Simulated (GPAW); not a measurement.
Runs of GPAW 26.7.0 on AlAs. The structure is cubic, space group F-43m (No. 216). The conventional cell has a = 5.661 Å, b = 5.661 Å, c = 5.661 Å, α = 90.00°, β = 90.00°, γ = 90.00°. Around As (site symmetry -43m) lie 4 Al at 2.45 Å. Al (site symmetry -43m) has 4 As at 2.45 Å as nearest neighbours. 

```csv
task,level,potentials or basis,spin,k mesh,cutoff (eV),maxiter,band path,band points,spin axis theta (degrees),spin axis phi (degrees),mesh quality,gap on the mesh (eV)
band structure,PW91,"PAW data sets generated in the run's folder for this functional, pw","SOC, no magnetisation",8 × 8 × 8,600,150,"GXWKGLUWLK,UX",100,0,0,not flagged,1.35
single point,BHandHLYP,"GPAW PAW data sets (gpaw-data 1.2.1), pw",off,4 × 4 × 4,450,60,-,-,-,-,coarse,4.51
single point,B3LYP,"GPAW PAW data sets (gpaw-data 1.2.1), pw",off,4 × 4 × 4,450,60,-,-,-,-,coarse,(a)
band structure,optPBE-vdW,"GPAW PAW data sets (gpaw-data 1.2.1), pw","SOC, no magnetisation",8 × 8 × 8,600,150,"GXWKGLUWLK,UX",60,54.7,45,not flagged,1.45
```

Alike in all rows: cell as given; smearing fermi-dirac 0.05 eV.

Problem. Estimate the missing entries.

Solution. (a) 2.76.

Caveats: some runs use coarse meshes; spin-orbit coupling was added after a scalar SCF, so levels and gaps hold it while energy, forces, pressure and moments don't (some runs); this program's spin-orbit splittings come out too wide for heavy elements (some runs); exact exchange converges slowly with the k mesh, and this mesh is small (some runs).

A k mesh can miss the band edges, and rows without SOC leave out spin-orbit coupling on As.

Runs at the PBE level aren't shown here.

Wall-clock times with 2 atoms in the input: optPBE-vdW band structure, 31 s; PW91 band structure, 40 s; B3LYP single point, 8.3 min; BHandHLYP single point, 13 min. They ran on one thread of Arm Neoverse V1. Each time covers all that its run computed. The hosts were shared with other jobs.
